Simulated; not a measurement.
A plane-wave DFT run (scalar-relativistic PAW potentials unless the input names others): input and command.

```yaml
crystal:
  lattice:
    - [0.0, 2.9453466529, 2.9453466529]
    - [2.9453466529, 0.0, 2.9453466529]
    - [2.9453466529, 2.9453466529, 0.0]
  atoms:
    - { symbol: Mg, position: [0.0, 0.0, 0.0] }
    - { symbol: Te, position: [0.5, 0.5, 0.5] }
basis:
  ecutwfc: 500
kpoints:
  mp_grid: { grid: [8, 8, 8] }
hamiltonian:
  xc: r2scan
scf:
  occupations: { method: gaussian, width: 0.02 }
  mixing: { algorithm: anderson, beta: 0.7 }
output:
  forces: true
  eigenvalues: true
  stress: true
```

```bash
dft run input.yaml --threads 1 --pin off --max-ram 2560MiB --backend cpu --events-out ev --progress --plain --runs-dir out
```

Abridged log:
```
Basis set: ecut = 500 eV, 1291 PW (Γ), exchange–correlation on 128×128×128 points (64 copies of the dense FFT grid, shifted against one another)
Bands: 17, of which v1, the nominal top of the filled ones, is band 13 counted from 1 (12 counted from 0)
Symmetry: 48 space group operations
k-points: 29 of 512
SCF iter   1: F=—  HF=-8923.161421 eV  |F-HF|=—  |Δ(HF+E_count)|=         —  Δρ=5.33e-3  dr2=6.44e-3  dr2_τ=1.88e-3  ethr=1.77e-3  ⟨swp⟩=6.0  Hψ=2744  notcnv=0
SCF iter   2: F=—  HF=-8923.200002 eV  |F-HF|=—  |Δ(HF+E_count)|=   3.86e-2  Δρ=1.28e-3  dr2=1.37e-3  dr2_τ=2.41e-5  ethr=2.48e-5  ⟨swp⟩=3.0  Hψ=1315  notcnv=0  κ⁻¹=1.0e0(r=1)
SCF iter   3: F=—  HF=-8923.200335 eV  |F-HF|=—  |Δ(HF+E_count)|=   3.33e-4  Δρ=4.66e-4  dr2=8.82e-5  dr2_τ=2.67e-6  ethr=5.26e-6  ⟨swp⟩=2.0  Hψ=733  notcnv=0  κ⁻¹=1.4e-1(r=2)
SCF iter   4: F=—  HF=-8923.200352 eV  |F-HF|=—  |Δ(HF+E_count)|=   1.65e-5  Δρ=1.33e-4  dr2=4.48e-6  dr2_τ=1.86e-7  ethr=3.39e-7  ⟨swp⟩=2.0  Hψ=752  notcnv=0  κ⁻¹=8.1e-3(r=3)
SCF iter   5: F=—  HF=-8923.200355 eV  |F-HF|=—  |Δ(HF+E_count)|=   2.74e-6  Δρ=2.53e-5  dr2=3.16e-7  dr2_τ=4.99e-9  ethr=1.72e-8  ⟨swp⟩=2.0  Hψ=762  notcnv=0  κ⁻¹=2.0e-4(r=4)
SCF iter   6: F=-8923.200355 eV  HF=-8923.200355 eV  |F-HF|=3.10e-9  |Δ(HF+E_count)|=   5.93e-8  Δρ=3.05e-6  dr2=2.69e-9  dr2_τ=1.14e-10  ethr=3.85e-10  ⟨swp⟩=7.0  Hψ=2374  notcnv=0
SCF 1 converged in 6 iterations: F = -8923.200355 eV  dr2 = 2.69e-9
SCF converged after 6 iterations
Stability not checked: this state was not tested for a lower state beside it, because the mixer in use, unlike msr1, does not test its closes by its own steps (another_mixer; see scf.mixing.algorithm and scf.lower_state_search)
Free energy (F): -8923.200355 eV
Harris-Foulkes:  -8923.200355 eV  (|F-HF|=3.10e-9)
Internal energy: -8923.200355 eV  (E = F + TS)
E sigma→0 (E₀):  -8923.200355 eV
Fermi energy:    8.371811 eV
--- Forces (eV/Å), atoms counted from 1 ---
  atom   1  Mg     0.00000000     0.00000000     0.00000000
  atom   2  Te     0.00000000     0.00000000     0.00000000
--- Stress (GPa, compression-positive) ---
        1.575808       0.000000       0.000000
        0.000000       1.575808       0.000000
        0.000000       0.000000       1.575808
  P = ⅓ Tr σ = 1.5758 GPa (15.758 kbar)
```

Apart from outputs and empty bands, the input differs from a reference run on usual settings in scf.mixing.algorithm: not typed → "anderson"; scf.mixing.beta: not typed → 0.7. The reference, at the same geometry (not necessarily relaxed), gave pressure 1.58 GPa, largest force 0.000 eV/Å, gap on the mesh 1.01 eV. This run converged in 6 SCF iterations (reference: 6) with an energy at zero smearing within 0.01 meV/atom of the reference's, pressure 1.58 GPa, largest force 0.000 eV/Å, gap on the mesh 1.01 eV.

It took 4.3 s on 1 thread of Arm Neoverse V1, with other jobs on the host, peak memory 0.44 GiB.